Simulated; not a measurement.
A 3-atom cell of YHSe (P-6m2) from a materials database, relaxed with r2SCAN in a PAW code. Space group P-6m2 (No. 187), hexagonal; a = 3.839 Å, c = 3.919 Å in the conventional setting, 16.67 Å³ an atom. Y is surrounded by 3 H at 2.22 Å and 6 Se at 2.96 Å; H is surrounded by 3 Y at 2.22 Å and 6 Se at 2.96 Å; Se is surrounded by 6 Y at 2.96 Å and 6 H at 2.96 Å.

The axes x, y and z are those of this cell:
```yaml
crystal:
  lattice:
    - [3.83893, 0.00000, 0.00000]
    - [-1.91947, 3.32461, 0.00000]
    - [0.00000, 0.00000, 3.91875]
  atoms:
    - { symbol: Y, position: [0.00000, 0.00000, 0.00000] }
    - { symbol: H, position: [0.33333, 0.66667, 0.00000] }
    - { symbol: Se, position: [0.66667, 0.33333, 0.50000] }
```

Unstrained: The PBE gap is indirect, 1.560 eV (A to Γ), below the direct gap of 1.924 eV at A. The r2SCAN gap is indirect, 2.070 eV (A to Γ), below the direct gap of 2.346 eV at A. The HSE06 gap is indirect, 2.308 eV (A to Γ), below the direct gap of 2.737 eV at A. Meshes: PBE 12×12×6, r2SCAN 12×12×6, HSE06 6×6×4. Strains are changes of length per length, and xy shears are angles. After each strain the atoms were relaxed again with r2SCAN in this cell and within any symmetry left, so distortions that break it or need a larger cell weren't tested; points keep the names that they have in the unstrained zone. Calculated for a static, non-magnetic cell.

Q: For epitaxial +0.36 % in the xy plane, how far does the free direction move, and what happens to the gap?

A: The normal strain at zero normal stress is -0.13 %, 0.36 of the in-plane strain with the sign turned. PBE: the gap goes from 1.560 to 1.509 eV (-0.051 eV). r2SCAN: the gap goes from 2.070 to 2.016 eV (-0.054 eV). HSE06: the gap goes from 2.308 to 2.255 eV (-0.053 eV).

Q: Apply xy shear, engineering strain (angle) -1.33 %. How far does the gap move, against the unstrained cell?

A: PBE: the gap goes from 1.560 to 1.560 eV (0.000 eV). r2SCAN: the gap goes from 2.070 to 2.070 eV (0.000 eV). HSE06: the gap goes from 2.308 to 2.308 eV (0.000 eV). The r2SCAN energy rises by 0.6 meV an atom.

Q: Estimate what uniaxial -3.51 % along z, other directions held does to the gap.

A: PBE: the gap goes from 1.560 to 1.199 eV (-0.361 eV). r2SCAN: the gap goes from 2.070 to 1.690 eV (-0.380 eV). HSE06: the gap goes from 2.308 to 1.922 eV (-0.386 eV). The r2SCAN energy rises by 12.9 meV an atom.

Q: Estimate what uniaxial -3.27 % along y, other directions held does to the gap.

A: PBE: the gap goes from 1.560 to 1.740 eV (+0.180 eV). r2SCAN: the gap goes from 2.070 to 2.231 eV (+0.161 eV); it turns from indirect (A → Γ) to direct (A). HSE06: the gap goes from 2.308 to 2.492 eV (+0.184 eV). The r2SCAN energy rises by 10.6 meV an atom.

Spin-orbit coupling is left out.

The meshes of the hybrids are coarse, so their gaps aren't converged to the digits shown.

Wall-clock times with 3 atoms in the input: PBE single point (5 runs), 1 to 3.9 s each; r2SCAN single point (5 runs), 2.1 to 6.7 s each; HSE06 single point (5 runs), 16 to 25 s each. They ran on 4 threads of Intel Xeon 6975P-C (Granite Rapids). Launch command: `dft run input.yaml --threads 4 --pin off --max-ram 4608MiB --backend cpu --events-out ev --progress --plain --runs-dir out`. This isn't a like-for-like benchmark. The hosts were shared, and the program was a development build.
